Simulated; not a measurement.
# 39K nuclear quadrupole resonance in KHCO₃

Cell: an entry of the Crystallography Open Database (COD) (listed for 7.2 GPa), ions relaxed with PBE at fixed cell.

Space group P-1 (No. 2); a = 4.1958, b = 5.2476, c = 6.0237 Å, α = 108.58°, β = 100.35°, γ = 95.29°.

| site | Wyckoff | site symmetry | x | y | z |
| --- | --- | --- | --- | --- | --- |
| K | 2i | 1 | 0.7117 | 0.8655 | 0.7006 |
| H | 2i | 1 | 0.4710 | 0.2931 | 0.9253 |
| C | 2i | 1 | 0.0956 | 0.4243 | 0.7680 |
| O7 | 2i | 1 | 0.2553 | 0.2202 | 0.7926 |
| O9 | 2i | 1 | 0.2327 | 0.6695 | 0.8920 |
| O11 | 2i | 1 | 0.8242 | 0.3573 | 0.6233 |

One atom of each set is listed.

Method: Kohn–Sham DFT, PBE, plane waves and PAW, scalar-relativistic, 420 eV cutoff, Γ-centred 5×4×4 k-points, Fermi–Dirac smearing 0.02 eV.

39K: I = 3/2, Q = 60.30 mb (year-2017 value). Static lattice, zero field.

Question: At which frequencies do the 39K NQR lines lie?

Answer: For I = 3/2 there is one line, ν = (|C_Q|/2)(1 + η²/3)^½.

```json
{"site": "K", "atoms": "2", "V_zz (10²¹ V/m²)": "2.48", "C_Q (MHz)": "3.61", "η": "0.44", "line frequencies (MHz)": "1.86"}
```

Question: And for K-41 (I = 3/2, Q = 73.40 mb) on K?

Answer: C_Q scales with Q to 4.40 MHz, with lines at 2.27 MHz.

At this cell the PBE pressure is 9 GPa, so with PBE the cell would grow if it were relaxed.

Time and hardware: the run behind this (12 atoms in its input) took 89 s (wall time) on one thread of Arm Neoverse V1. Launch command: `dft run input.yaml --threads 1 --pin off --max-ram 2560MiB --backend cpu --events-out ev --progress --plain --runs-dir out`. The host was shared, and the program was a development build.
